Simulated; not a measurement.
HgTe: how the free axis answers a strain

HgTe, P3_121, a = 4.675 Å, c = 10.386 Å. This isn't the usual stable structure of the compound. The program: r2SCAN, PAW, 500 eV, Γ-centred 6×6×4 mesh on 6 atoms, Gaussian smearing 0.02 eV; no spin polarisation. Series: biaxial strain in the a-b plane, c and atoms relaxed; x is the strain in per cent. y is the change of c in per cent of 10.386 Å.

```
x (%) y (%)
 -3.0      ?
 -2.0   1.13
 -1.0   0.57
  0.0   0.00
  1.0  -0.47
  2.0  -0.89
  3.0  -1.31
```

Q: Fit y = c1 x + c2 x² to the other rows, say what c1 measures, and predict the missing y.

A: Least squares on the rows shown. y = −0.5127 x + 0.02706 x². With no stress along c, c1 = −2C13/C33 = -0.513. At x = -3.0 the fit asked for gives 1.78 %. The run gave 1.77 %, so the fit is 0.01 % too high, within the rms miss on the fitted rows (0.02 %).

Spin–orbit coupling is left out, which can shift energies with elements as heavy as these.

Run times: 14 of the runs behind this (inputs of 6 atoms) needed 46 s to 3.4 min of wall time each (median 77 s), on one thread of AMD EPYC 9R45 (Zen 5) or Arm Neoverse V2. The hosts were shared, and the program was a development build.
